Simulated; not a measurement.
**LiInW₂O₈, one structure, two calculations**

Cell: a computed structure from the Materials Project (it need not be an observed phase), atoms as given.

```cif
data_LiInW2O8
_symmetry_space_group_name_H-M 'C2/c'
_symmetry_Int_Tables_number 15
_cell_length_a 9.7196
_cell_length_b 11.8126
_cell_length_c 5.0970
_cell_angle_alpha 90.000
_cell_angle_beta 91.610
_cell_angle_gamma 90.000
loop_
_atom_site_label
_atom_site_type_symbol
_atom_site_symmetry_multiplicity
_atom_site_Wyckoff_symbol
_atom_site_fract_x
_atom_site_fract_y
_atom_site_fract_z
Li Li 4 e 0.5000 0.3421 0.7500
In In 4 e 0.5000 0.8329 0.7500
W W 8 f 0.7560 0.0855 0.7530
O9 O 8 f 0.6450 0.0540 0.0683
O13 O 8 f 0.6250 0.1803 0.6061
O17 O 8 f 0.1447 0.0504 0.0569
O21 O 8 f 0.6219 0.6878 0.6059
```

One atom of each set is listed; the run and its k-mesh use a cell of 24 atoms with edges of 7.65, 7.65, 5.10 Å.

First run. Level of theory: DFT, PBE, plane waves and PAW, scalar-relativistic, 420 eV cutoff, Γ-centred 3×3×4 k-points, Fermi–Dirac smearing 0.02 eV.

| site | V_zz (10²¹ V/m²) | η |
| --- | --- | --- |
| Li | 0.042 | 0.49 |
| In | 3.13 | 0.50 |
| W | 11.53 | 0.58 |
| O9 | -5.52 | 0.89 |
| O13 | 3.73 | 0.30 |
| O17 | -2.67 | 0.63 |
| O21 | 3.21 | 0.48 |

Second run. The same atoms and settings, except that the functional is r2SCAN and the cutoff is 500 eV.

Task: Given the first result, estimate the second.

Result: 

| site | V_zz | η | change of V_zz |
| --- | --- | --- | --- |
| Li | 0.038 | 0.63 | 0.00 |
| In | 3.15 | 0.50 | +0.02 |
| W | 11.62 | 0.56 | +0.09 |
| O9 | -5.54 | 0.86 | -0.02 |
| O13 | 3.62 | 0.37 | -0.11 |
| O17 | -2.82 | 0.70 | -0.15 |
| O21 | 3.13 | 0.54 | -0.08 |

The largest change of V_zz is on O17, from -2.67 to -2.82. The whole tensor moves most on W, by 0.46 along its most changed direction. In per cent, |V_zz| changes by +1 on In, +1 on W, -3 to +6 on O (all sites that start above 0.5).

Without spin–orbit coupling the gradients at and beside W can be off by some per cent, at some sites by more.
For the first run: At this cell the PBE pressure is -6 GPa, so with PBE the cell would shrink if it were relaxed. The entry's cell may itself be off. The largest force is 1.0 eV/Å, so the atoms aren't at the calculated equilibrium and relaxing them would move these values.
For the second run: At this cell the r2SCAN pressure is -12 GPa, so with r2SCAN the cell would shrink if it were relaxed. The entry's cell may itself be off. The largest force is 1.4 eV/Å, so the atoms aren't at the calculated equilibrium and relaxing them would move these values.

Of two timed runs behind this (inputs of 24 atoms), the shorter took 47 s of wall time and the longer 91 s, on one thread of Arm Neoverse V2. Launch command: `dft run input.yaml --threads 1 --pin off --max-ram 2560MiB --backend cpu --events-out ev --progress --plain --runs-dir out`. The hosts were shared, and the program was a development build.
